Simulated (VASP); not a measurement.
PbAu2:

```xyz
6
Lattice="0.0000 3.9635 3.9635 3.9635 0.0000 3.9635 3.9635 3.9635 0.0000" Properties=species:S:1:pos:R:3 pbc="T T T"
Pb    5.9452    5.9452    5.9452
Pb    3.9635    3.9635    3.9635
Au    2.9726    0.9909    2.9726
Au    2.9726    2.9726    0.9909
Au    0.9909    2.9726    2.9726
Au    0.9909    0.9909    0.9909
```

- Program: VASP 6.6.1
- Task: relaxation of cell and atoms
- Functional: optB88-vdW
- Potentials or basis: VASP PAW PBE potentials, release 64 (Pb_d, Au)
- Cutoff: 600 eV
- k mesh: 6 × 6 × 6
- Occupations: fermi-dirac, width 0.05 eV
- Spin: no spin polarisation

At the start: pressure 7.3 GPa; volume 20.75 Å³/atom.

Task: How do energy, volume and symmetry change on relaxing?

Result: Over 3 steps the energy falls by 31.0 meV/atom and the volume is 22.24 Å³/atom (+7.1 %); space group Fd-3m (No. 227, to 0.05 Å).

Step by step:
| step | energy change (eV) | largest force (eV/Å) | pressure (GPa) | volume (Å³) |
| --- | --- | --- | --- | --- |
| 1 | 0.0000 | 0.0000 | 7.30 | 124.53 |
| 2 | -0.0382 | 0.0000 | -4.93 | 142.36 |
| 3 | -0.1861 | 0.0000 | -0.07 | 133.41 |

Final structure:
```
Pb Au
1.0
     0.00000    4.05561    4.05561
     4.05561    0.00000    4.05561
     4.05561    4.05561    0.00000
Pb Au
2 4
Cartesian
  6.0834 6.0834 6.0834
  4.0556 4.0556 4.0556
  3.0417 1.0139 3.0417
  3.0417 3.0417 1.0139
  1.0139 3.0417 3.0417
  1.0139 1.0139 1.0139
```

Caveat: the PAW data sets were made with another functional, which shifts forces and pressure a little.

Time and hardware: the optB88-vdW cell relaxation behind this (6 atoms in its input) took 17 min of wall time on one MPI rank of Intel Xeon Platinum 8488C (Sapphire Rapids). The command was `mpirun -np 1 vasp_std > vasp.out`. The host was shared, so the time is rough.
